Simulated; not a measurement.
# Guessed and relaxed cells of HfCl4

The cell of HfCl4 is invented: random cell by space group and Wyckoff sites (P6/mmm, No. 191). Lengths were set from tabulated atomic sizes, so they are only a guess.

start.cif

```cif
data_structure
_symmetry_space_group_name_H-M 'P 1'
_symmetry_Int_Tables_number 1
_cell_length_a 4.8592
_cell_length_b 4.8592
_cell_length_c 6.9956
_cell_angle_alpha 90.000
_cell_angle_beta 90.000
_cell_angle_gamma 120.000
_cell_volume 143.05
loop_
_atom_site_label
_atom_site_type_symbol
_atom_site_fract_x
_atom_site_fract_y
_atom_site_fract_z
_atom_site_occupancy
Hf1 Hf 0.00000 0.00000 0.50000 1
Cl1 Cl 0.50000 0.00000 0.00000 1
Cl2 Cl 0.00000 0.50000 0.00000 1
Cl3 Cl 0.50000 0.50000 0.00000 1
Cl4 Cl 0.00000 0.00000 0.00000 1
```

All numbers below come from an electronic-structure code, DFT PBE, scalar-relativistic, plane waves, PAW. Cutoff 420 eV, Gaussian smearing, Γ-centred meshes. Cell and atoms relax first on a coarse mesh and then on a finer one. In between, the cell is made exact in the group found at 0.06 Å. In metals the finer mesh still leaves noise of several meV/atom or more. The steps can't lower the symmetry of their start. No spin polarisation.

end.cif

```cif
data_structure
_symmetry_space_group_name_H-M 'P 1'
_symmetry_Int_Tables_number 1
_cell_length_a 6.2990
_cell_length_b 6.2990
_cell_length_c 4.5217
_cell_angle_alpha 90.000
_cell_angle_beta 90.000
_cell_angle_gamma 120.000
_cell_volume 155.37
loop_
_atom_site_label
_atom_site_type_symbol
_atom_site_fract_x
_atom_site_fract_y
_atom_site_fract_z
_atom_site_occupancy
Hf1 Hf 0.00000 0.00000 0.50000 1
Cl1 Cl 0.50000 0.00000 0.00000 1
Cl2 Cl 0.00000 0.50000 0.00000 1
Cl3 Cl 0.50000 0.50000 0.00000 1
Cl4 Cl 0.00000 0.00000 0.00000 1
```

The symmetry stays P6/mmm (No. 191). The volume per atom grows by 8.6 %, from 28.6 to 31.1 Å³. The shortest distance goes from 2.43 Å (Cl–Cl) to 2.26 Å (Hf–Cl). The ratio c/a of the conventional cell changes by a factor of 0.50. The energy falls by about 1.8 eV/atom (the start's value is from the coarse mesh).

- Volume per atom: 31.1 Å³
- Density: 3.4 g/cm³
- Formation energy: +0.25 eV/atom
- Gap on the 6×6×8 mesh of the 5-atom cell: 0 eV (a metal)

Energies over the elements count from the elements' standard structures at the same level (Cl₂ as a molecule), with no fitted energy shifts. The separate elements lie lower, so it is unstable against them.

The last run used Gaussian smearing of 0.10 eV. No dispersion correction is applied, so the spacing and binding between layers, chains or molecules are poorly described. These runs have no spin–orbit coupling, which can matter for Hf. The cell is a metal run without spin; a magnetic state may lie lower. A structure relaxed within its symmetry needn't be a true minimum. In all, the 3 runs took 110 s on 1 thread of Intel(R) Xeon(R) Platinum 8488C (Sapphire Rapids) (shared host). Another cell of HfCl4 relaxed alike, in P2/c (a cell as deposited in COD), lies 2.12 eV/atom lower, so this cell isn't the stable form at this level.
